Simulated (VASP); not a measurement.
Runs of VASP 6.6.1 on HgPt. Symmetry: P4/mmm, No. 123, tetragonal system. Conventional cell: a = 2.977 Å, b = 2.977 Å, c = 3.872 Å, α = 90.00°, β = 90.00°, γ = 90.00°. Hg (site symmetry 4/mmm) has 8 Pt at 2.86 Å and 4 Hg at 2.98 Å as nearest neighbours. Pt (site symmetry 4/mmm) is surrounded by 8 Hg at 2.86 Å and 4 Pt at 2.98 Å. 

```tsv
task	cell	k mesh	cutoff (eV)	gap on the mesh (eV)	pressure (GPa)
single point	uniaxial strain along c, a, b and atoms relaxed: +2.0 %	14 × 14 × 12	520	none	0.5
single point	P4/mmm, 17.16 Å³/atom	14 × 14 × 12	520	none	1.2
relaxation of cell and atoms	relaxed	14 × 14 × 12	600	none	0.0
single point	P4/mmm, 16.88 Å³/atom	6 × 6 × 6	520	none	(a)
```

Alike in all rows: level PBEsol; potentials or basis VASP PAW PBE potentials, release 64 (Hg, Pt); no spin polarisation; smearing gaussian 0.1 eV.

Problem. Estimate the missing entries.

Solution. (a) 4.5.

Caveats: the PAW data sets were made with another functional, which shifts forces and pressure a little.

A k mesh can miss the band edges, and the runs leave out spin-orbit coupling on Hg, Pt.

A gap of «none» marks a metal or a gap under the smearing width.

Wall times with 2 atoms in the input: PBEsol single point (3 runs), 11 to 70 s each; PBEsol cell relaxation, 3.2 min. They ran on one MPI rank of Intel Xeon 6975P-C (Granite Rapids). Launch command: `mpirun -np 1 vasp_std > vasp.out`. The times give a sense of scale, and aren't a controlled comparison. The hosts were shared with other jobs.
